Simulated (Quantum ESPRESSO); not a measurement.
TaP: equation of state with PBE

The system is TaP.

```
CELL_PARAMETERS angstrom
3.32030 0.00000 0.00000
-1.66015 2.87547 0.00000
0.00000 0.00000 3.31201
ATOMIC_POSITIONS crystal
Ta 0.66667 0.33333 0.00000
P 0.00000 0.00000 0.50000
```

Measurements of this composition are mostly on another form, of space group No. 109.

| Quantity | Value |
| --- | --- |
| Program | Quantum ESPRESSO 7.5 |
| Task | equation of state |
| Functional | PBE |
| Potentials or basis | SSSP 1.3 efficiency PBE |
| Cutoff | 748 eV |
| Density cutoff | 5987 eV |
| k mesh | 9 × 9 × 8 |
| Occupations | fermi-dirac, width 0.05 eV |
| Spin | no spin polarisation |

```
Equilibrium volume                        : 15.95 Å³/atom
Bulk modulus at fixed shape and positions : 206 GPa
Pressure derivative of the bulk modulus   : 4.3
```

Energy against volume, from the lowest point:
```csv
volume (Å³/atom),energy (meV/atom)
14.862,53.08
15.178,25.31
15.494,7.96
15.811,0.00
16.127,0.49
16.443,8.59
16.759,23.54
```

All runs of the series together: 2.8 min on 1 thread of Arm Neoverse V2 (shared host).

Caveat: the cell was scaled at fixed shape and fractional positions, which overstates the stiffness of a crystal with free parameters, most of all of layers and chains. Spin-orbit coupling is left out, which matters for the levels of Ta.
